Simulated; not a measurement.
**SrCd: frozen-core PAW against all-electron methods**

```xyz
2
Lattice="4.0030 0.0000 0.0000 0.0000 4.0030 0.0000 0.0000 0.0000 4.0030" Properties=species:S:1:pos:R:3 pbc="T T T"
Sr    2.0015    2.0015    2.0015
Cd    0.0000    0.0000    0.0000
```

Atoms are numbered in the order listed.

The cell is COD entry 2310286, as deposited and not checked against the literature; nothing was relaxed.

Levels of theory: DFT, PBE, PAW with the program's default frozen-core files, scalar-relativistic; DFT, PBE, all-electron PAW with datasets made for the crystal, scalar-relativistic; DFT, PBE, all-electron LAPW, scalar-relativistic.

For PAW: a Γ-centred 10×10×10 k mesh, Fermi–Dirac smearing of 0.08 eV, cutoff 420 eV, no spin polarisation. The crystal-made all-electron datasets (AE datasets) take a cutoff of 240 eV at this cell. LAPW targets a basis error of 0.5 meV/atom. The runs share mesh, smearing and spin set-up. Plane-wave (PAW) pressures include the program's estimate of the Pulay term.

Stress and pressure are positive in compression.

Levels count from the Fermi level.

```json
{"quantity": "pressure (GPa)", "PAW": "1.42", "AE datasets": "1.42", "LAPW": "1.42"}
{"quantity": "highest filled level at M (eV)", "PAW": "-0.007", "AE datasets": "-0.007", "LAPW": "-0.007"}
{"quantity": "lowest empty level at M (eV)", "PAW": "1.134", "AE datasets": "1.134", "LAPW": "1.134"}
{"quantity": "highest filled level at R (eV)", "PAW": "-0.736", "AE datasets": "-0.737", "LAPW": "-0.737"}
{"quantity": "highest filled level at Γ (eV)", "PAW": "-5.798", "AE datasets": "-5.798", "LAPW": "-5.798"}
{"quantity": "lowest empty level at Γ (eV)", "PAW": "1.353", "AE datasets": "1.353", "LAPW": "1.353"}
```

Run times: 3 timed runs behind this (inputs of 2 atoms) needed 15 to 27 s of wall time each, on one thread (processor not recorded). Launch command: `dft run input.yaml --threads 1 --pin off --max-ram 2048MiB --backend cpu --events-out ev --progress --plain --runs-dir out`. The program was a development build.
